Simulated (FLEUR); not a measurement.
Runs of FLEUR MaX-R8.1 (later development tree) on LiBr. Symmetry: Fm-3m, No. 225, cubic system. Conventional cell: a = 5.501 Å, b = 5.501 Å, c = 5.501 Å, α = 90.00°, β = 90.00°, γ = 90.00°. Br (site symmetry m-3m) has 6 Li at 2.75 Å as nearest neighbours. Li (site symmetry m-3m) has 6 Br at 2.75 Å as nearest neighbours. 

```csv
task,level,spin,cell,k mesh,smearing,inpgen profile,gmax,muffin-tin radii,lmax,kmax,mesh quality,gap on the mesh (eV)
band structure,revPBE,off,volume scaled by 1.04,8 × 8 × 8,fermi-dirac 0.05 eV,fastHighL,11.8 1/bohr,"Br 2.66, Li 2.11 bohr","Br 11, Li 8",3.8 1/bohr,not flagged,(a)
band structure,LDA (Perdew-Zunger),"collinear, ferromagnetic start",as given,8 × 8 × 8,gaussian 0.1 eV,fastHighL,11.8 1/bohr,"Br 2.66, Li 2.09 bohr","Br 11, Li 8",3.8 1/bohr,not flagged,4.64
relaxation of the atoms,LDA (Perdew-Zunger),off,"atoms relaxed from: atoms moved at random, drawn with an rms of 0.1 Å",4 × 4 × 4,fermi-dirac 0.1 eV,fastHighL,11.8 1/bohr,"Br 2.6, Li 1.99 bohr","Br 10, Li 8",3.8 1/bohr,coarse,4.63
band structure,revPBE,off,as given,8 × 8 × 8,fermi-dirac 0.05 eV,moderate,22.5 1/bohr,"Br 2.66, Li 2.09 bohr","Br 10, Li 8",4.5 1/bohr,not flagged,5.12
```

Alike in all rows: potentials or basis all-electron, FLAPW.

Question: Fill in the values left out.

Answer: (a) 4.96.

Caveats: some runs use coarse meshes.

A k mesh can miss the band edges, and the runs leave out spin-orbit coupling on Br.

Runs at the PBE level aren't shown here.

Time and hardware: 4 timed runs behind this (inputs of 2 atoms) needed 27 s to 7.4 min of wall time each, on one thread of Arm Neoverse V1. Launch command of the longest: `inpgen -f crystal.txt -profile fastHighL; fleur_MPI (run 6 times, once a step)`. The hosts were shared, so the times are rough.
